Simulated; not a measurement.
**CuPd (Skaergaardite): the effect of target pressure**

Crystal: CuPd (Skaergaardite).

```
Pd Cu
1.0
     2.98800    0.00000    0.00000
     0.00000    2.98800    0.00000
     0.00000    0.00000    2.98800
Pd Cu
1 1
Direct
  0.50000 0.50000 0.50000
  0.00000 0.00000 0.00000
```

Alike in all runs:

| Item | Value |
| --- | --- |
| Program | unnamed code |
| Task | relaxation of cell and atoms |
| Functional | PBEsol |
| Potentials or basis | all-electron LAPW, scalar-relativistic |
| Basis error allowed | 0.001 eV/atom |
| k mesh | 9 × 9 × 9 |
| Occupations | fermi-dirac, width 0.05 eV |
| Spin | no spin polarisation |

Each run relaxes the cell or the atoms first.

| target pressure | relaxed volume (Å³/atom) |
| --- | --- |
| 0 GPa | ? |
| 5 GPa | 12.67 |
| 10 GPa | 12.39 |
| 20 GPa | 11.91 |
| 30 GPa | 11.53 |

**Question.** What does the run with target pressure 0 GPa give?

**Answer.** Relaxed volume 12.99 Å³/atom.

Worked out: In Murnaghan's law V^(-B') rises as a straight line in P. The other rows fit best with B' = 4.9, V0 = 13.00 Å³/atom and B0 = 184 GPa, which gives 13.00 Å³/atom at 0 GPa, against the run's 12.99.

Run times: 5 timed runs behind this (PBEsol cell relaxation; inputs of 2 atoms) needed 25 to 38 s of wall time each (median 31 s), on one thread of Arm Neoverse V2. The hosts were shared, so the times are rough. The program was a development build.
